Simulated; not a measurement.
**Na interstitial in Ga2O3**

The calculation used an electronic-structure code, DFT PBE, scalar-relativistic, plane waves, PAW. Settings: 420 eV cutoff, 2×2×2 k-mesh, shifted by half a step, Gaussian smearing of 0.01 eV, collinear spin in charge 0 alone.

Host crystal, relaxed:

```cif
data_structure
_symmetry_space_group_name_H-M 'P 1'
_symmetry_Int_Tables_number 1
_cell_length_a 5.3987
_cell_length_b 5.3987
_cell_length_c 5.3987
_cell_angle_alpha 55.862
_cell_angle_beta 55.862
_cell_angle_gamma 55.862
_cell_volume 100.59
loop_
_atom_site_label
_atom_site_type_symbol
_atom_site_fract_x
_atom_site_fract_y
_atom_site_fract_z
_atom_site_occupancy
Ga1 Ga 0.85584 0.85584 0.85584 1
Ga2 Ga 0.64416 0.64416 0.64416 1
Ga3 Ga 0.14416 0.14416 0.14416 1
Ga4 Ga 0.35584 0.35584 0.35584 1
O1 O 0.75000 0.44687 0.05313 1
O2 O 0.44687 0.05313 0.75000 1
O3 O 0.05313 0.75000 0.44687 1
O4 O 0.25000 0.55313 0.94687 1
O5 O 0.94687 0.25000 0.55313 1
O6 O 0.55313 0.94687 0.25000 1
```

Supercell of 40 atoms, rows in host cell vectors: 1 1 -1; -1 1 1; 1 -1 1. Atoms relax at the host's cell, keeping the symmetry that the supercell leaves at the site. The cell is small, so energies carry finite-size errors of tenths of an eV. The host's Kohn–Sham gap is 2.40 eV.

Defect: Na interstitial, charge 0.

Command:

```bash
dft run input.yaml --threads 4 --pin off --max-ram 10240MiB --backend cpu --events-out ev --progress --plain --runs-dir out
```

The input:

```yaml
crystal:
  lattice:
    - [0.0, 5.8400300452, 4.5408731688]
    - [-5.057614378, -2.9200150226, 4.5408731688]
    - [5.057614378, -2.9200150226, 4.5408731688]
  atoms:
    - { symbol: Ga, position: [0.8558438247, 0.8558438247, 0.8558438247], spin: 0.111 }
    - { symbol: Ga, position: [0.8558438247, 0.3558438247, 0.3558438247] }
    - { symbol: Ga, position: [0.3558438247, 0.3558438247, 0.8558438247] }
    - { symbol: Ga, position: [0.3558438247, 0.8558438247, 0.3558438247] }
    - { symbol: Ga, position: [0.6441561753, 0.6441561753, 0.6441561753] }
    - { symbol: Ga, position: [0.6441561753, 0.1441561753, 0.1441561753] }
    - { symbol: Ga, position: [0.1441561753, 0.1441561753, 0.6441561753] }
    - { symbol: Ga, position: [0.1441561753, 0.6441561753, 0.1441561753] }
    - { symbol: Ga, position: [0.1441561753, 0.1441561753, 0.1441561753], spin: 0.111 }
    - { symbol: Ga, position: [0.1441561753, 0.6441561753, 0.6441561753] }
    - { symbol: Ga, position: [0.6441561753, 0.6441561753, 0.1441561753] }
    - { symbol: Ga, position: [0.6441561753, 0.1441561753, 0.6441561753] }
    - { symbol: Ga, position: [0.3558438247, 0.3558438247, 0.3558438247] }
    - { symbol: Ga, position: [0.3558438247, 0.8558438247, 0.8558438247] }
    - { symbol: Ga, position: [0.8558438247, 0.8558438247, 0.3558438247] }
    - { symbol: Ga, position: [0.8558438247, 0.3558438247, 0.8558438247] }
    - { symbol: O, position: [0.5984364494, 0.25, 0.4015635506] }
    - { symbol: O, position: [0.5984364494, 0.75, 0.9015635506] }
    - { symbol: O, position: [0.0984364494, 0.75, 0.4015635506] }
    - { symbol: O, position: [0.0984364494, 0.25, 0.9015635506], spin: 0.111 }
    - { symbol: O, position: [0.25, 0.4015635506, 0.5984364494] }
    - { symbol: O, position: [0.25, 0.9015635506, 0.0984364494], spin: 0.111 }
    - { symbol: O, position: [0.75, 0.9015635506, 0.5984364494] }
    - { symbol: O, position: [0.75, 0.4015635506, 0.0984364494] }
    - { symbol: O, position: [0.4015635506, 0.5984364494, 0.25] }
    - { symbol: O, position: [0.4015635506, 0.0984364494, 0.75] }
    - { symbol: O, position: [0.9015635506, 0.0984364494, 0.25], spin: 0.111 }
    - { symbol: O, position: [0.9015635506, 0.5984364494, 0.75] }
    - { symbol: O, position: [0.4015635506, 0.75, 0.5984364494] }
    - { symbol: O, position: [0.4015635506, 0.25, 0.0984364494] }
    - { symbol: O, position: [0.9015635506, 0.25, 0.5984364494] }
    - { symbol: O, position: [0.9015635506, 0.75, 0.0984364494], spin: 0.111 }
    - { symbol: O, position: [0.5984364494, 0.4015635507, 0.75] }
    - { symbol: O, position: [0.5984364494, 0.9015635506, 0.25] }
    - { symbol: O, position: [0.0984364494, 0.9015635506, 0.75], spin: 0.111 }
    - { symbol: O, position: [0.0984364494, 0.4015635507, 0.25] }
    - { symbol: O, position: [0.75, 0.5984364494, 0.4015635507] }
    - { symbol: O, position: [0.75, 0.0984364494, 0.9015635506], spin: 0.111 }
    - { symbol: O, position: [0.25, 0.0984364494, 0.4015635507] }
    - { symbol: O, position: [0.25, 0.5984364494, 0.9015635506] }
    - { symbol: Na, position: [0.0, 0.0, 0.0], spin: 0.111 }
  host:
    lattice:
      - [2.528807189, 1.4600075113, 4.5408731688]
      - [-2.528807189, 1.4600075113, 4.5408731688]
      - [0.0, -2.9200150226, 4.5408731688]
    atoms:
      - { symbol: Ga, position: [0.8558438247, 0.8558438247, 0.8558438247] }
      - { symbol: Ga, position: [0.6441561753, 0.6441561753, 0.6441561753] }
      - { symbol: Ga, position: [0.1441561753, 0.1441561753, 0.1441561753] }
      - { symbol: Ga, position: [0.3558438247, 0.3558438247, 0.3558438247] }
      - { symbol: O, position: [0.75, 0.4468728987, 0.0531271013] }
      - { symbol: O, position: [0.4468728987, 0.0531271013, 0.75] }
      - { symbol: O, position: [0.0531271013, 0.75, 0.4468728987] }
      - { symbol: O, position: [0.25, 0.5531271013, 0.9468728987] }
      - { symbol: O, position: [0.9468728987, 0.25, 0.5531271013] }
      - { symbol: O, position: [0.5531271013, 0.9468728987, 0.25] }
basis:
  ecutwfc: 420
  xc_grid: 2
kpoints:
  mp_grid: { grid: [2, 2, 2], shift: [0.5, 0.5, 0.5] }
hamiltonian:
  xc: pbe
scf:
  occupations: { method: gaussian, width: 0.01 }
output:
  forces: true
  stress: false
  eigenvalues: true
  populations: true
  charged_corrections:
    defect_position: [0.0, 0.0, 0.0]
    epsilon: [[14.0124, 0.0, 0.0], [0.0, 14.0124, 0.0], [0.0, 0.0, 21.0941]]
  write_density: true
  write_potential: true
  elf: true
  volumetric_format: npy
magnetization:
  spin_polarized: true
relax:
  adjacent_minimum: "off"
  f_tol: 0.025
  max_steps: 45
```

From the output:

```
Warning: RAYON_NUM_THREADS=4 ignored (pool sized by the plan → 4); use --threads N
Crystal: 41 atoms, lattice volume = 402.366 Å³
Basis set: ecut = 420 eV, 7815 PW (Γ), exchange–correlation on 100×100×100 points (8 copies of the dense FFT grid, shifted against one another)
Bands: 222, of which v1, the nominal top of the filled ones, is band 181 counted from 1 (180 counted from 0)
Symmetry: 6 space group operations
Space group: R-3 (ITA 148), of the structure as read, at distance tolerance 7.4e-5 Å
k-points: 2 of 8
relax step   1: F+E_penalty+E_count = -75640.20169506 eV  Δ(F+E_penalty+E_count) = +0.000e0 eV  max|allowed force component| = 7.305e0 eV/Å  Δτ_max = 0.0000 Å
relax step   2: F+E_penalty+E_count = -75641.90032615 eV  Δ(F+E_penalty+E_count) = -1.699e0 eV  max|allowed force component| = 3.607e0 eV/Å  Δτ_max = 0.1592 Å
relax step   3: F+E_penalty+E_count = -75642.47793304 eV  Δ(F+E_penalty+E_count) = -5.776e-1 eV  max|allowed force component| = 6.540e-1 eV/Å  Δτ_max = 0.2000 Å
relax step   4: F+E_penalty+E_count = -75642.69235781 eV  Δ(F+E_penalty+E_count) = -2.144e-1 eV  max|allowed force component| = 1.304e-1 eV/Å  Δτ_max = 0.0563 Å
relax step   5: F+E_penalty+E_count = -75642.70896588 eV  Δ(F+E_penalty+E_count) = -1.661e-2 eV  max|allowed force component| = 2.369e-2 eV/Å  Δτ_max = 0.0167 Å
relax step   6: F+E_penalty+E_count = -75642.70896589 eV  Δ(F+E_penalty+E_count) = -9.866e-9 eV  max|allowed force component| = 2.371e-2 eV/Å  Δτ_max = 0.0000 Å
SCF converged after 2 iterations
Free energy (F): -75642.708966 eV
E sigma→0 (E₀):  -75642.708000 eV
Fermi energy:    12.886866 eV
```

The relaxation gained 2.51 eV in 6 steps. It took 77 s on 4 threads of Arm Neoverse V2, on a shared host, peak memory 1.7 GiB.